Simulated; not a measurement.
Does relaxation matter for the field gradients of Pb2CCl2O3?

Start: a structure deposited in the COD, taken as it stands.

Space group P4/mbm (No. 127); a = 8.1600, c = 8.8830 Å.

| site | Wyckoff | site symmetry | x | y | z |
| --- | --- | --- | --- | --- | --- |
| Pb | 8k | ..m | 0.1659 | 0.6659 | 0.2594 |
| C | 4g | m.2m | 0.3257 | 0.8257 | 0.0000 |
| Cl13 | 4e | 4.. | 0.0000 | 0.0000 | 0.2428 |
| Cl17 | 4h | m.2m | 0.3521 | 0.8521 | 0.5000 |
| O21 | 4g | m.2m | 0.2110 | 0.7110 | 0.0000 |
| O25 | 8k | ..m | 0.3726 | 0.8726 | 0.1269 |

One atom of each set is listed.

Computed with an electronic-structure code: DFT, PBE, plane waves and PAW, scalar-relativistic, 420 eV cutoff, Γ-centred 3×3×3 k-points, Fermi–Dirac smearing 0.02 eV.

The largest force at the start is 2.1 eV/Å. Relaxing the ions at fixed cell moves them by 0.074 Å at most (atom 13, Cl) and 0.037 Å rms.

```json
{"site": "Pb", "moved (Å)": "0.028", "first shell before": "4 O at 2.36–2.69 Å, 5 Cl at 3.03–3.34 Å; also 1 C at 2.95 Å", "first shell after": "4 O at 2.38–2.70 Å, 5 Cl at 3.02–3.32 Å; also 1 C at 2.94 Å", "V_zz before (10²¹ V/m²)": "-23.8", "η before": "0.12"}
{"site": "C", "moved (Å)": "0.045", "first shell before": "3 O at 1.25–1.32 Å", "first shell after": "3 O at 1.29–1.31 Å", "V_zz before (10²¹ V/m²)": "2.40", "η before": "0.33"}
{"site": "Cl13", "moved (Å)": "0.074", "first shell before": "4 Pb at 3.05 Å", "first shell after": "4 Pb at 3.04 Å", "V_zz before (10²¹ V/m²)": "-9.76", "η before": "0.00"}
{"site": "Cl17", "moved (Å)": "0.020", "first shell before": "6 Pb at 3.03–3.34 Å", "first shell after": "6 Pb at 3.02–3.32 Å", "V_zz before (10²¹ V/m²)": "-3.32", "η before": "0.61"}
{"site": "O21", "moved (Å)": "0.030", "first shell before": "1 C at 1.32 Å", "first shell after": "1 C at 1.31 Å", "V_zz before (10²¹ V/m²)": "10.06", "η before": "0.01"}
{"site": "O25", "moved (Å)": "0.021", "first shell before": "1 C at 1.25 Å", "first shell after": "1 C at 1.29 Å", "V_zz before (10²¹ V/m²)": "-10.79", "η before": "0.97"}
```

(1) What are V_zz and η after the relaxation?

Answers

(1) 

```tsv
site	V_zz after	η after	change of V_zz
Pb	-20.2	0.23	+3.65
C	2.35	0.12	-0.05
Cl13	-9.66	0.00	+0.10
Cl17	-3.16	0.49	+0.16
O21	9.88	0.14	-0.18
O25	11.62	0.89	–
```

The largest change of V_zz along a kept axis is on Pb, from -23.8 to -20.2. In per cent, |V_zz| changes by -15 on Pb, -2 on C, -5 to -1 on Cl, -2 on O (all sites that start above 0.5, bar those whose gradient vanishes or changes sign or whose main axis turns by over 40°). Where |V_zz| stays above 0.1 and the axes keep their order, η moves most on C, from 0.33 to 0.12. On O25 the largest principal value lies along another axis in the second run, so the two V_zz can't be compared directly.

Spin–orbit coupling is left out, which by the program's warning shifts gradients at and beside heavy atoms such as Pb by some per cent, and by up to a factor of two.
Before: At this cell the principal stresses reach 6 GPa in size with PBE, which can matter for small gradients.

Run times: of two timed runs behind this (inputs of 32 atoms), the shorter needed 72 s of wall time and the longer 3.4 min, on one thread of Arm Neoverse V1. Launch command: `dft run input.yaml --threads 1 --pin off --max-ram 3072MiB --backend cpu --events-out ev --progress --plain --runs-dir out`. The hosts were shared with other jobs. The program was a development build.
